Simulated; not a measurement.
ZnCdSeS:

```
Cd Se Zn S
1.0
     4.10752    0.00000    0.00000
    -2.05376    3.55722    0.00000
     0.00000    0.00000    6.82765
Cd Se Zn S
1 1 1 1
Direct
  0.00000 0.00000 0.51697
  0.33333 0.66667 0.35357
  0.33333 0.66667 0.98950
  0.00000 0.00000 0.89196
```

The cell comes from a database or a generator and needn't be the stable form of this composition.

Base run:

- Program: an electronic-structure code
- Functional: PBEsol
- Potentials or basis: built-in PAW
- Cutoff: 420 eV (not typed: the program's choice for these potentials)
- k mesh: 8 × 8 × 4
- Occupations: fermi-dirac, width 0.05 eV
- Spin: no spin polarisation

Its results: band gap on the k mesh 0.47 eV, direct; pressure -3.3 GPa; largest force 0.060 eV/Å.

Q: The run is repeated on the same cell with these changes: functional from PBEsol to r2SCAN; cutoff from 420 eV (not typed: the program's choice for these potentials) to 500 eV (not typed: the program's choice for these potentials). What comes out?

A: Band gap on the k mesh 1.06 eV, direct; pressure -2.2 GPa; largest force 0.089 eV/Å.

r2SCAN gives the wider gap, since meta-GGAs in the generalised Kohn-Sham scheme recover part of the derivative discontinuity.

Caveats: the PAW data sets come from PBE, with cores solved anew for the run's functional, which leaves a small shift of forces and pressure.

Wall times with 4 atoms in the input: PBEsol band structure, 19 s; r2SCAN band structure, 37 s. They ran on one thread of Intel Xeon at 2.3 GHz. Launch command: `dft run input.yaml --threads 1 --pin off --max-ram 3584MiB --backend cpu --events-out ev --progress --plain --runs-dir out`. This isn't a like-for-like benchmark. The hosts were shared, and the program was a development build.
